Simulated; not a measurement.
One atom moved along a line in TiO

The calculation used DFT PBEsol, scalar-relativistic, plane waves, PAW. Cutoff 420 eV, Γ-centred 12×12×16 k-points, Gaussian smearing of 0.15 eV. No spin polarisation. Energies are free energies at this smearing, counted from the undisturbed cell; pressure is positive in compression.

The undisturbed cell (relaxed at this level; this form isn't the usual structure):

```yaml
crystal:
  lattice:
    - [4.95844, 0.00000, 0.00000]
    - [-2.47922, 4.29413, 0.00000]
    - [0.00000, 0.00000, 2.83597]
  atoms:
    - { symbol: Ti, position: [0.66667, 0.33333, 0.50000] }
    - { symbol: Ti, position: [0.33333, 0.66667, 0.50000] }
    - { symbol: Ti, position: [0.00000, 0.00000, 0.00000] }
    - { symbol: O, position: [0.60529, 0.60529, 0.00000] }
    - { symbol: O, position: [0.39471, 0.00000, 0.00000] }
    - { symbol: O, position: [0.00000, 0.39471, 0.00000] }
```

Atom 3 (Ti) is moved by x along the Cartesian unit vector (0.000, 0.000, -1.000); the cell and all other atoms stay fixed. The cell is metallic on the mesh throughout.

| x (Å) | ΔE (meV/cell) | force along x on the moved atoms (eV/Å) | pressure (GPa) |
| --- | --- | --- | --- |
| -0.3000 | 408.3 | 2.63 | 0.2 |
| -0.1000 | 46.6 | 0.93 | 0.0 |
| 0.0000 | 0.0 | 0.00 | 0.0 |
| 0.0500 | ? | ? | 0.0 |
| 0.1500 | 104.5 | -1.38 | 0.1 |
| 0.2000 | 184.7 | -1.82 | 0.1 |
| 0.2500 | 286.4 | ? | ? |

By symmetry 0.3000 repeats -0.3000, -0.2000 repeats 0.2000, 0.1000 repeats -0.1000 in energy; the slope of the energy along the path changes sign there.

(1) Give the withheld values.

Answers

(1) ΔE (meV/cell) at x (Å) = 0.0500: 11.7; force along x on the moved atoms (eV/Å) at x (Å) = 0.0500: -0.47; force along x on the moved atoms (eV/Å) at x (Å) = 0.2500: -2.24; pressure (GPa) at x (Å) = 0.2500: 0.1.

Cost: 7 runs of about 5.8 core-minutes in all, on Arm Neoverse V1 (shared hosts).